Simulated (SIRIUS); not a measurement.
Crystal: MgBr2.

```xyz
3
Lattice="3.8100 0.0000 0.0000 -1.9050 3.2996 0.0000 0.0000 0.0000 6.2600" Properties=species:S:1:pos:R:3 pbc="T T T"
Br    1.9050    1.0999    4.6950
Br    0.0000    2.1997    1.5650
Mg    0.0000    0.0000    0.0000
```

| Quantity | Value |
| --- | --- |
| Program | SIRIUS 7.12.0 |
| Task | single point |
| Functional | PBEsol |
| Potentials or basis | PseudoDojo 0.4.1 PBEsol standard (scalar relativistic) |
| Cutoff | 1152 eV |
| Density cutoff | 4606 eV |
| k mesh | 8 × 8 × 5 |
| Occupations | fermi-dirac, width 0.05 eV |
| Spin | no spin polarisation |

On this cell: pressure -0.9 GPa; largest force 0.398 eV/Å; band gap on the k mesh 4.12 eV.

The same run follows on a disturbed copy (atoms moved at random, drawn with an rms of 0.05 Å):

```
CELL_PARAMETERS angstrom
3.81000 0.00000 0.00000
-1.90500 3.29956 0.00000
0.00000 0.00000 6.26000
ATOMIC_POSITIONS crystal
Br 0.65492 0.32592 0.75235
Br 0.32416 0.66408 0.25718
Mg 0.00177 0.00699 0.99622
```

Question: What changes?

Answer: The energy moves by +8.6 meV/atom; pressure -1.1 GPa; largest force 0.653 eV/Å; band gap on the k mesh 4.02 eV.

Forces on the atoms (eV/Å):
```
Br   0.044  0.077  0.296
Br   0.021  0.026 -0.652
Mg  -0.063 -0.107  0.361
```

Stress tensor (GPa, compression positive):
```
-0.68  0.04 -0.07
 0.04 -0.78 -0.13
-0.07 -0.13 -1.98
```

Caveats: an odd mesh through Γ misses points on the zone boundary, where band edges often lie; the cell's inner coordinates are idealised or old, which leaves forces on the atoms; this functional lacks dispersion, which binds the layers, so the pressure and a relaxed spacing across them are unreliable (some runs).

Of two timed runs behind this (PBEsol single point; inputs of 3 atoms), the shorter took 34 s of wall time and the longer 8.4 min, on one thread of AMD EPYC 7R43 (Zen 3) or AMD EPYC 9R45 (Zen 5). The hosts were shared with other jobs, which can slow a run.
